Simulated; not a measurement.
**What a change of settings does to a run on CaTl**

The cell is COD entry 9008809, as deposited and not checked against the literature; nothing was relaxed. The listed cell was then made from it by scaling, straining or moving an atom.

First run: DFT, PBE, all-electron PAW with datasets made for the crystal, scalar-relativistic.

Command: `dft run input.yaml --threads 1 --pin off --max-ram 2048MiB --backend cpu --events-out ev --progress --plain --runs-dir out` The run took about 8 s on 1 thread of a shared machine.

```yaml
crystal:
  lattice:
    - [3.79500714, 0.0, 0.0]
    - [0.0, 3.79500714, 0.0]
    - [0.0, 0.0, 3.79500714]
  atoms:
    - { symbol: Ca, position: [0.0, 0.0, 0.0] }
    - { symbol: Tl, position: [0.5, 0.5, 0.5] }
kpoints:
  mp_grid: { grid: [10, 10, 10] }
scf:
  occupations: { method: fermi_dirac, width: 0.03 }
hamiltonian:
  xc: pbe
  pseudopotentials: { kind: all_electron, datasets: crystal }
output:
  forces: true
  stress: true
  eigenvalues: true
  efg: { contact_densities: true }
```

Result: converged; pressure 3.16 GPa; 8 SCF iterations.

No spin–orbit coupling, which matters for the heavy atoms here.

The input is then changed:

```diff
@@ -12,6 +12,7 @@
   occupations: { method: fermi_dirac, width: 0.03 }
 hamiltonian:
-  xc: pbe
+  xc: rpbe
   pseudopotentials: { kind: all_electron, datasets: crystal }
+  dispersion: d4
 output:
   forces: true
```

**Question.** Predict the outcome of the changed run.

**Answer.** It converged; pressure 2.84 GPa; 8 SCF iterations.
